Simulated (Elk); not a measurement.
## Bands of GdSn₃

```xyz
4
Lattice="4.6700 0.0000 0.0000 0.0000 4.6700 0.0000 0.0000 0.0000 4.6700" Properties=species:S:1:pos:R:3 pbc="T T T"
Gd    0.0000    0.0000    0.0000
Sn    0.0000    2.3350    2.3350
Sn    2.3350    0.0000    2.3350
Sn    2.3350    2.3350    0.0000
```

Atom numbers follow the list: Gd1, Sn2, Sn3, Sn4.

The geometry is COD entry 1523859, unchecked; take it as a test cell.

Where the f shell is localised, expect the real compound to differ from this run without U.

Runs of this kind can end on a higher state of the open shell or of the magnetic order, so this needn't be the ground state of the method.

Spin–orbit coupling is left out, though it moves levels of the heavy atoms by tenths of an eV or more.

All numbers below come from DFT, PBE, all-electron APW+lo, Dirac cores, scalar-relativistic bands in Elk 11.2.3 with local patches.

Numerical set-up: a Γ-centred 7×7×7 k mesh, Fermi–Dirac smearing of 0.0544 eV, R·Kmax = 8 on the mean sphere radius, lmax = 10, spin-polarised from start moments Gd1 up, ending with a cell moment of 6.72 μB; no run of a second program bears this one out, and levels, gaps and moments can depend on Elk's basis and start.

Points in fractions of the reciprocal vectors of this cell: Γ (0, 0, 0), X (0, 0.5, 0), M (0.5, 0.5, 0), R (0.5, 0.5, 0.5). The path joins them by straight lines in the order Γ–X–M–Γ–R–X–R–M; legs that retrace an earlier one aren't tabulated. Energies are in eV from the Fermi level.

Question: Is there a gap?

Answer: none: bands cross the Fermi level, a metal.

Question: List the levels between -20 and 10 eV at the symmetry points.

Answer: 
Γ spin-up: -10.84, -5.20 (×2), -4.49, -4.48 (×2), -4.44, -4.44, -4.43, -4.43, -2.86 (×3), 1.39 (×3), 1.49, 2.11 (×3), 2.12 (×2), 5.03 (×3), 9.05 (×3)
Γ spin-down: -10.84, -5.18 (×2), -2.93 (×3), 0.18 (×2), 0.19, 0.56, 0.63 (×2), 0.64, 1.72, 2.09 (×3), 2.42 (×3), 2.66 (×2), 5.13 (×3), 9.25 (×3)
X spin-up: -9.35, -8.52, -4.84, -4.46 (×2), -4.45, -4.44, -4.42, -4.41, -3.92, -2.76 (×2), -2.04, -0.05 (×2), 0.14, 0.82, 1.55, 2.61, 2.73 (×2), 6.78 (×2), 6.81, 7.02, 7.14, 7.71, 8.05, 8.95 (×2)
X spin-down: -9.31, -8.49, -4.47, -2.65 (×2), -1.82, -0.36 (×2), 0.28, 0.37, 0.53 (×2), 0.55, 0.61, 0.91 (×2), 1.08, 2.31, 3.03 (×2), 3.33, 7.18, 7.22, 7.33 (×2), 7.57, 7.81, 8.35, 9.32 (×2)
M spin-up: -8.25, -7.45 (×2), -4.75, -4.46 (×2), -4.45, -4.43, -4.41, -4.41 (×2), -1.56 (×2), -0.71, 0.03, 0.85 (×2), 1.82, 1.99, 3.38, 5.62, 5.81, 6.17 (×2), 7.93, 7.97, 8.11 (×2)
M spin-down: -8.27, -7.41 (×2), -4.62, -1.33 (×2), -0.71, -0.29, 0.08, 0.09, 0.50, 0.50 (×2), 0.57, 0.85, 1.35 (×2), 2.52, 2.71, 4.19, 5.76, 6.02, 6.98 (×2), 8.21 (×2), 8.26, 8.54
R spin-up: -7.20 (×3), -5.13, -4.46 (×2), -4.45, -4.42 (×2), -4.41, -4.29, -3.42 (×3), 0.93, 2.64 (×2), 3.58 (×3), 6.15 (×3), 6.26 (×2)
R spin-down: -7.20 (×3), -5.06, -3.32 (×3), 0.44 (×2), 0.45, 0.53, 0.53 (×2), 0.62, 1.40, 3.59 (×2), 4.50 (×3), 6.21 (×2), 6.25 (×3)

Time and hardware: the Elk run behind this (4 atoms in its input) needed 12 min of wall time on one thread (processor not recorded).
